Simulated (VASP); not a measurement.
## CuTe2: band structure with TB-mBJ

The system is CuTe2.

```
Te Cu
1.0
     3.99375    0.00000    0.00000
    -1.99688    3.45869    0.00000
     0.00000    0.00000    5.12431
Te Cu
2 1
Direct
  0.66667 0.33333 0.72666
  0.33333 0.66667 0.27334
  0.00000 0.00000 0.00000
```

The cell comes from a database or a generator and needn't be the stable form of this composition.

```yaml
Program: VASP 6.6.1
Task: band structure
Functional: TB-mBJ
Potentials_or_basis: VASP PAW PBE potentials, release 64 (Te, Cu)
Cutoff: 520 eV
k_mesh: 8 × 8 × 5
Occupations: fermi-dirac, width 0.05 eV
Spin: no spin polarisation
Further_INCAR_settings: ALGO = Normal; EDIFF = 1e-06; NBANDS = 18
```

| Quantity | Value |
| --- | --- |
| Band gap along the path | none (metal or under the smearing width) |

Levels at the corners of the path, in eV from the Fermi level:
```tsv
point	band 8	band 9	band 10	band 11	band 12	band 13	band 14	band 15
Γ	-2.81	-0.36	-0.36	0.01	0.02	2.07	3.69	4.80
M	-3.11	-3.05	-2.86	-2.68	-0.97	1.40	3.14	5.54
M	-3.11	-3.05	-2.86	-2.68	-0.97	1.40	3.14	5.54
K	-3.12	-1.97	-1.97	-1.59	-1.40	-1.40	2.75	6.80
K	-3.12	-1.97	-1.97	-1.59	-1.40	-1.40	2.75	6.80
Γ	-2.81	-0.36	-0.36	0.01	0.02	2.07	3.69	4.80
Γ	-2.81	-0.36	-0.36	0.01	0.02	2.07	3.69	4.80
A	-1.84	-1.18	-0.93	-0.93	0.78	0.78	4.86	5.01
A	-1.84	-1.18	-0.93	-0.93	0.78	0.78	4.86	5.01
L	-3.07	-3.01	-1.71	-0.90	-0.27	0.34	4.55	5.25
L	-3.07	-3.01	-1.71	-0.90	-0.27	0.34	4.55	5.25
H	-3.23	-3.09	-2.90	-2.90	1.94	1.94	6.67	6.92
H	-3.23	-3.09	-2.90	-2.90	1.94	1.94	6.67	6.92
A	-1.84	-1.18	-0.93	-0.93	0.78	0.78	4.86	5.01
L	-3.07	-3.01	-1.71	-0.90	-0.27	0.34	4.55	5.25
M	-3.11	-3.05	-2.86	-2.68	-0.97	1.40	3.14	5.54
K	-3.12	-1.97	-1.97	-1.59	-1.40	-1.40	2.75	6.80
H	-3.23	-3.09	-2.90	-2.90	1.94	1.94	6.67	6.92
```

Run time: 2.1 min on 1 thread of Intel(R) Xeon(R) 6975P-C (Granite Rapids) (shared host), peak memory 0.23 GiB.

Caveat: spin-orbit coupling is left out, which moves the levels of the heavy elements.
